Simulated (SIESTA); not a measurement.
**TlBr under changes of volume**

One of the cells (32.153 Å³/atom); the others are scaled copies at fixed shape and fractional positions:

```xyz
2
Lattice="4.0064 0.0000 0.0000 0.0000 4.0064 0.0000 0.0000 0.0000 4.0064" Properties=species:S:1:pos:R:3 pbc="T T T"
Tl    0.0000    0.0000    0.0000
Br    2.0032    2.0032    2.0032
```

```yaml
Program: SIESTA 5.4.2
Functional: PBEsol
Potentials_or_basis: PseudoDojo 0.4 standard (PBEsol files)
Basis: DZP (energy shift 0.003 Ry; two zetas on semicore shells)
Grid_cutoff: 500 Ry
Energy_shift: 0.003 Ry
k_mesh: 7 × 7 × 7
Occupations: fermi-dirac, width 0.05 eV
Spin: no spin polarisation
```

```tsv
volume (Å³/atom)	energy over the lowest point (meV/atom)	pressure (GPa)	gap on the mesh (eV)
29.631	0.92	0.6	2.15
30.262	0.00	-0.1	2.18
30.892	1.36	-0.6	2.21
32.153	?	?	?
32.783	16.40	-1.9	2.28
33.414	24.44	-2.2	2.31
```

Problem. What does the run at 32.153 Å³/atom give?

Solution. Energy over the lowest point 9.70 meV/atom; pressure -1.5 GPa; gap on the mesh 2.26 eV.

Worked out: A Birch-Murnaghan fit of order 3 (a polynomial in V^(-2/3)) to the other rows has its minimum at 30.19 Å³/atom with B0 = V·E''(V) = 28 GPa and B' = 4.8. It gives 9.76 meV/atom at 32.153 Å³/atom, against the run's 9.70, and -dE/dV = -1.5 GPa, against -1.5. A straight line through the other rows of the gap, of slope 1.3 eV per unit of ln V (its deformation potential), gives 2.26 eV, against the run's 2.26.

Energies are extrapolated to zero smearing.

Caveats: spin-orbit coupling is left out, which as a rule narrows the gap of such compounds by several tenths of an eV; an odd mesh through Γ misses points on the zone boundary, where band edges often lie; the basis of atomic orbitals isn't converged, which shifts pressures, moduli and gaps.

Time and hardware: 6 timed runs behind this (PBEsol single point; inputs of 2 atoms) took 32 to 42 s of wall time each (median 36 s), on one thread of AMD EPYC 7R43 (Zen 3). Launch command of the longest: `siesta < TlBr.fdf > TlBr.out 2>&1`. The hosts were shared, so the times are rough.
